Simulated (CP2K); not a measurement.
# AgAu: single point with PBEsol

AgAu:

```
CELL_PARAMETERS angstrom
5.02113 0.00000 0.00000
4.17488 2.78964 0.00000
4.17488 1.26647 2.48559
ATOMIC_POSITIONS crystal
Au 0.49194 0.49400 0.51934
Ag 0.00090 0.99419 0.00243
```

The cell comes from a database or a generator and needn't be the stable form of this composition.

The cell isn't the ideal one: atoms moved at random, drawn with an rms of 0.05 Å.

```
Program             : CP2K 2026.2
Task                : single point
Functional          : PBEsol
Potentials or basis : POTENTIAL_UZH Au GTH-PBE-q11, Ag GTH-PBE-q11; TZVP-MOLOPT-PBE-GTH basis
Density cutoff      : 6803 eV
k mesh              : 11 × 11 × 11
Occupations         : fermi-dirac, width 0.05 eV
Spin                : no spin polarisation
```

```yaml
Pressure: -1.7 GPa
Largest_force: 0.259 eV/Å
Band_gap_on_the_k_mesh: none (metal or under the smearing width)
Mulliken_charges: Au -0.04; Ag +0.04 e
Hirshfeld_charges: Au -0.01; Ag +0.01 e
```

Forces on the atoms (eV/Å):
```
Au  -0.227 -0.086 -0.089
Ag   0.227  0.086  0.089
```

Stress tensor (GPa, compression positive):
```
-0.74  0.49  0.34
 0.49 -2.07  0.13
 0.34  0.13 -2.25
```

Levels at points of the mesh, in eV from the Fermi level:
```
           k point  band 9  band 10  band 11  band 12  band 13  band 14
(0.00, 0.00, 0.00)   -3.49    -2.39    -2.38    -0.70     3.43    16.82
```

Wall time 6.9 min on 1 thread of Arm Neoverse V1, on a shared host, peak memory 0.8 GiB.

Caveat: Mulliken charges move with the basis; the potentials were made for another functional, which shifts forces and pressure; the basis of atomic orbitals isn't converged, which shifts pressures, moduli and gaps. Spin-orbit coupling is left out, which matters for the levels of Au.
